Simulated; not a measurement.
Runs of the program on TiBr2. It takes space group P-3m1 (No. 164, trigonal). The conventional cell has a = 3.629 Å, b = 3.629 Å, c = 6.492 Å, α = 90.00°, β = 90.00°, γ = 120.00°. Around Br (site symmetry 3m) lie 3 Ti at 2.65 Å. Ti (site symmetry -3m) is surrounded by 6 Br at 2.65 Å.

```tsv
task	level	spin	U	cell	hubbard projectors	double counting	points for each segment of the path	gap on the mesh (eV)	pressure (GPa)	relaxed volume (Å³/atom)	largest force (eV/Å)
relaxation of cell and atoms	r2SCAN+U	off	Ti d U = 5 eV	relaxed	ortho-atomic (the default)	fll (the default)	-	none	0.0	27.80	-
relaxation of cell and atoms	r2SCAN+U	off	Ti d U = 1 eV	relaxed	ortho-atomic (the default)	fll (the default)	-	none	0.0	24.82	-
band structure	r2SCAN	SOC, no magnetisation	-	as given	-	-	14	none	-1.7	-	0.20
band structure	r2SCAN	off	-	as given	-	-	14	none	-1.7	-	0.20
relaxation of cell and atoms	r2SCAN+U	off	Ti d U = 8 eV	relaxed	ortho-atomic (the default)	fll (the default)	-	none	0.0	(b)	-
relaxation of cell and atoms	r2SCAN+U	off	Ti d U = 3 eV	relaxed	ortho-atomic (the default)	fll (the default)	-	none	0.0	26.68	-
relaxation of cell and atoms	r2SCAN+U	off	Ti d U = 6 eV	relaxed	ortho-atomic (the default)	fll (the default)	-	none	0.0	28.35	-
relaxation of cell and atoms	r2SCAN+U	off	Ti d U = 4 eV	relaxed	ortho-atomic (the default)	fll (the default)	-	none	0.0	27.26	-
relaxation of cell and atoms	r2SCAN	off	-	relaxed	-	-	-	none	0.0	24.55	-
relaxation of cell and atoms	r2SCAN+U	off	Ti d U = 2 eV	relaxed	ortho-atomic (the default)	fll (the default)	-	none	0.0	(a)	-
```

Alike in all rows: potentials or basis built-in PAW; k mesh 8 × 8 × 4; cutoff (eV) 500; smearing fermi-dirac 0.05 eV.

Question: Fill in the values left out.

Answer: (a) 25.94; (b) 29.25.

Caveats: the PAW data sets come from PBE, with cores solved anew for the run's functional, which leaves a small shift of forces and pressure; the plane-wave basis is chosen anew once the cell has moved, so the energies of steps on either side of that aren't comparable (some runs); U without spin polarisation on a metal has little footing (some runs); semilocal functionals often make such compounds metallic where correlation or magnetic order opens a gap, which also shifts bond lengths (some runs); the cell's inner coordinates are idealised or old, which leaves forces on the atoms (some runs); the volume moved by over 15 % (some runs).

A k mesh can miss the band edges, and rows without SOC leave out spin-orbit coupling on Br.

A gap of «none» marks a metal or a gap under the smearing width.

Wall-clock times with 3 atoms in the input: r2SCAN band structure, 13 s; r2SCAN cell relaxation, 31 s; r2SCAN+U cell relaxation (7 runs), 31 to 52 s each; r2SCAN band structure with spin-orbit coupling, 79 s. They ran on 2 threads of Arm Neoverse V1. Launch command: `dft run input.yaml --threads 2 --pin off --max-ram 5632MiB --backend cpu --events-out ev --progress --plain --runs-dir out`. This isn't a like-for-like benchmark. The hosts were shared, so the times are rough. The program was a development build.
